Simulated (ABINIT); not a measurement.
Crystal: LaSe.

```
La Se
1.0
     0.00000    3.03000    3.03000
     3.03000    0.00000    3.03000
     3.03000    3.03000    0.00000
La Se
1 1
Direct
  0.00000 0.00000 0.00000
  0.50000 0.50000 0.50000
```

Base run:

```yaml
Program: ABINIT 10.8.3 (patched build)
Functional: rPW86PBE
Potentials_or_basis: JTH PAW PBE v2.0
Cutoff: 680 eV
k_mesh: 8 × 8 × 8
Occupations: fermi-dirac, width 0.05 eV
Spin: no spin polarisation
```

Its results: band gap on the k mesh none (metal or under the smearing width); pressure 5.9 GPa.

After a change of settings the same cell gave: band gap on the k mesh none (metal or under the smearing width); pressure -1.0 GPa. Which change was it?
A. functional from rPW86PBE to PBE; k mesh from 8 × 8 × 8 to 10 × 10 × 10
B. functional from rPW86PBE to SOGGA
C. functional from rPW86PBE to AM05
D. functional from rPW86PBE to LDA; potentials or basis from JTH PAW PBE v2.0 to JTH PAW LDA v2.0

C.

Caveats: the PAW data sets were made with another functional, which shifts forces and pressure a little; spin-orbit coupling is left out, which moves the levels of the heavy elements.

Timing: 6 timed runs behind this (inputs of 2 atoms) needed 58 s to 3.1 min of wall time each (median 2.3 min), on one thread of Arm Neoverse V1. Among them: PBE single point, 58 s; rPW86PBE band structure, 3.1 min. Launch command: `abinit run.abi > log 2>&1`. The times give a sense of scale, and aren't a controlled comparison. The hosts were shared with other jobs.
